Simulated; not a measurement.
**RbGeCl$_{3}$: the gap from level to level**

A database entry relaxed whole under r2SCAN at zero pressure (P2_1/m, No. 11):

```yaml
crystal:
  lattice:
    - [5.83585, 0.00000, 0.02470]
    - [0.00000, 6.97999, 0.00000]
    - [-2.22856, 0.00000, 7.66468]
  atoms:
    - { symbol: Rb, position: [0.67592, 0.75000, 0.29240] }
    - { symbol: Rb, position: [0.32408, 0.25000, 0.70760] }
    - { symbol: Ge, position: [0.92418, 0.75000, 0.87771] }
    - { symbol: Ge, position: [0.07582, 0.25000, 0.12229] }
    - { symbol: Cl, position: [0.32224, 0.75000, 0.87328] }
    - { symbol: Cl, position: [0.67776, 0.25000, 0.12672] }
    - { symbol: Cl, position: [0.81092, 0.99486, 0.67574] }
    - { symbol: Cl, position: [0.18908, 0.49486, 0.32426] }
    - { symbol: Cl, position: [0.18908, 0.00514, 0.32426] }
    - { symbol: Cl, position: [0.81092, 0.50514, 0.67574] }
```

Its volume is 31.26 Å³ an atom, +1.3 % against the entry's 30.86, a cell as deposited in COD (1978).

Single points on this cell with plane-wave PAW DFT (r2SCAN 500 eV, hybrids 420 eV; fermi-dirac occupations of width 0.020 eV; no moments): r2SCAN on a 6×4×4 Γ-centred mesh; HSE06 on a 4×4×2 Γ-centred mesh; PBE0 on a 4×4×2 Γ-centred mesh.

Problem. How do gap, pressure and charges move from level to level?

Solution. The runs give:

| level | gap (eV), or kind | pressure (GPa) | Bader charge of Rb (e) | Bader charge of Ge (e) | Bader charge of Cl (e) |
| --- | --- | --- | --- | --- | --- |
| r2SCAN | 4.09 | 0.0 | +0.88 | +1.10 | -0.66 |
| HSE06 | 4.69 | 0.4 | +0.88 | +1.14 | -0.67 |
| PBE0 | 5.42 | 0.4 | +0.88 | +1.14 | -0.67 |

Under r2SCAN the gap is 4.09 eV, over mesh and band path. HSE06 moves it by +0.60 eV and PBE0 by +1.33 eV; PBE0 keeps its exact exchange at long range, which widens the gap over HSE06's by 0.73 eV on their common mesh. The charge on Ge goes from +1.10 to +1.14 e under HSE06.

Caveats: the relaxation kept the start's symmetry; HSE06 is read on its mesh and at the zone's corners, PBE0 on its mesh alone; hybrid pressures are good to a few tenths of a GPa; pressure is positive in compression.

Timing: 4 timed runs behind this (inputs of 10 atoms) took 98 s to 8.6 min of wall time each, on 4 threads of Intel Xeon Platinum 8259CL (Skylake/Cascade Lake). Launch command: `dft run input.yaml --threads 4 --pin off --max-ram 10240MiB --backend cpu --events-out ev --progress --plain --runs-dir out`. The hosts were shared, so the times are rough. The program was a development build.
